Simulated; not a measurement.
TiS2: relaxation of cell and atoms with RPBE

Crystal: TiS2.

```
Ti S
1.0
     3.41200    0.00000    0.00000
    -1.70600    2.95488    0.00000
     0.00000    0.00000    5.69500
Ti S
1 2
Direct
  0.00000 0.00000 0.00000
  0.66667 0.33333 0.75000
  0.33333 0.66667 0.25000
```

```json
{
 "Program": "unnamed code",
 "Task": "relaxation of cell and atoms",
 "Functional": "RPBE",
 "Potentials or basis": "built-in PAW",
 "Cutoff": "420 eV (not typed: the program's choice for these potentials)",
 "k mesh": "9 × 9 × 5",
 "Occupations": "fermi-dirac, width 0.05 eV",
 "Spin": "no spin polarisation"
}
```

The relaxed volume is 26.59 Å³/atom, the relaxed cell is a = 3.457 Å, b = 3.457 Å, c = 7.708 Å, α = 90.00°, β = 90.00°, γ = 120.00° and the space group after relaxing (to 0.05 Å) is P-3m1 (No. 164). The energy gained by relaxing is 53.4 meV/atom and the ionic steps are 18. The pressure after relaxing is 0.0 GPa.

The path:
| step | energy change (eV) | largest force (eV/Å) | volume (Å³) |
| --- | --- | --- | --- |
| 1 | 0.0000 | 0.0673 | 57.42 |
| 2 | -0.0726 | 0.2089 | 62.60 |
| 3 | -0.1100 | 0.0226 | 65.29 |
| 4 | -0.1277 | 0.0280 | 67.74 |
| 5 | -0.1300 | 0.0162 | 69.15 |
| 6 | -0.1300 | 0.0063 | 69.02 |
| 7 | -0.1420 | 0.0065 | 69.02 |
| 8 | -0.1494 | 0.0003 | 70.91 |
| 9 | -0.1558 | 0.0332 | 73.71 |
| 10 | -0.1574 | 0.0041 | 75.41 |
| 11 | -0.1575 | 0.0115 | 76.31 |
| 12 | -0.1575 | 0.0052 | 76.28 |
| 13 | -0.1593 | 0.0053 | 76.28 |
| 14 | -0.1597 | 0.0012 | 77.09 |
| 15 | -0.1601 | 0.0141 | 79.06 |
| 16 | -0.1601 | 0.0031 | 79.57 |
| 17 | -0.1601 | 0.0004 | 79.76 |
| 18 | -0.1603 | 0.0003 | 79.76 |

Final structure:
```
Ti S
1.0
     3.45677    0.00000    0.00000
    -1.72839    2.99365    0.00000
     0.00000    0.00000    7.70783
Ti S
1 2
Direct
  0.00000 0.00000 0.00000
  0.66667 0.33333 0.81594
  0.33333 0.66667 0.18406
```

Run time: 10 s on 2 threads of AMD EPYC 9R45 96-Core Processor (Zen 5) (shared host), peak memory 0.47 GiB.

Caveat: the volume moved by over 15 %; the plane-wave basis is chosen anew once the cell has moved, so the energies of steps on either side of that aren't comparable; this functional lacks dispersion, which binds the layers, so the pressure and a relaxed spacing across them are unreliable, and here the layers came unbound; the volume moved by +39 % from the deposited cell, more than functionals usually miss; the PAW data sets come from PBE, with cores solved anew for the run's functional, which leaves a small shift of forces and pressure. Zero-point motion and thermal expansion aren't in these numbers.
